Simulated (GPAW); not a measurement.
Crystal: Cu.

```
Cu
1.0
     0.00000    1.80750    1.80750
     1.80750    0.00000    1.80750
     1.80750    1.80750    0.00000
Cu
1
Direct
  0.00000 0.00000 0.00000
```

```yaml
Program: GPAW 26.7.0
Task: relaxation of cell and atoms
Functional: PBEsol
Dispersion: D4
Potentials_or_basis: PAW data sets generated in the run's folder for this functional
Cutoff: 600 eV
Basis: pw
k_mesh: 13 × 13 × 13
Occupations: fermi-dirac, width 0.05 eV
Spin: no spin polarisation
```

At the start: pressure -8.7 GPa; volume 11.81 Å³/atom.

Q: How do energy, volume and symmetry change on relaxing?

A: Over 4 steps the energy falls by 17.6 meV/atom and the volume is 11.17 Å³/atom (-5.4 %); space group Fm-3m (No. 225, to 0.05 Å).

The path:
```csv
step,energy change (eV),largest force (eV/Å),pressure (GPa),volume (Å³)
1,0.0000,0.0000,-8.70,11.81
2,-0.0131,0.0000,-4.76,11.49
3,-0.0175,0.0000,0.47,11.14
4,-0.0176,0.0000,-0.02,11.17
```

Final structure:
```yaml
crystal:
  lattice:
    - [0.00000, 1.77407, 1.77407]
    - [1.77407, 0.00000, 1.77407]
    - [1.77407, 1.77407, 0.00000]
  atoms:
    - { symbol: Cu, position: [0.00000, 0.00000, 0.00000] }
```

Caveat: with this Cu data set, volumes or pressures lay over 1.5 % or 2 GPa off other programs in two to four cells of ten; the real-space grid changes only in steps as the cell moves; pairwise dispersion overbinds metals, which lowers pressure and volume.

Cost: the PBEsol+D4 cell relaxation behind this needed 47 s (wall time) on one thread of Arm Neoverse V1. The host was shared, so the time is rough.
